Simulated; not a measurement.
GaSb: frozen-core PAW against all-electron methods

```
Ga Sb
1.0
     0.03059    3.05900    3.05900
     3.05900    0.03059    3.05900
     3.08959    3.08959    0.00000
Ga Sb
1 1
Direct
  0.00000 0.00000 0.00000
  0.75000 0.75000 0.75000
```

Atom numbers follow the list: Ga1, Sb2.

The cell is COD entry 9008847, as deposited and not checked against the literature; nothing was relaxed. It differs from other determinations. The listed cell was then made from it by scaling, straining or moving an atom.

No spin–orbit coupling, which matters for the heavy atoms here.

Methods: DFT, PBE, PAW with the program's default frozen-core files, scalar-relativistic; DFT, PBE, all-electron LAPW, scalar-relativistic.

For PAW: a Γ-centred 9×9×9 k mesh, Fermi–Dirac smearing of 0.05 eV, cutoff 420 eV, no spin polarisation. LAPW targets a basis error of 0.5 meV/atom. The runs share mesh, smearing and spin set-up. Plane-wave (PAW) pressures include the program's estimate of the Pulay term.

Stress and pressure are positive in compression.

The change that made this cell: xy engineering shear strain of +2 %.

PAW results:

```csv
quantity,PAW
pressure (GPa),2.36
stress xy (GPa),-1.17
"force on Ga1, z (eV/Å)",-0.152
"force on Sb2, z (eV/Å)",0.152
```

Question: What does LAPW (all electrons) give for the same quantities?

Answer: 
| quantity | LAPW |
| --- | --- |
| pressure (GPa) | 2.37 |
| stress xy (GPa) | -1.17 |
| force on Ga1, z (eV/Å) | -0.152 |
| force on Sb2, z (eV/Å) | 0.152 |

Time and hardware: of two timed runs behind this (inputs of 2 atoms), the shorter needed 21 s of wall time and the longer 2.6 min, on one thread (processor not recorded). The program was a development build.
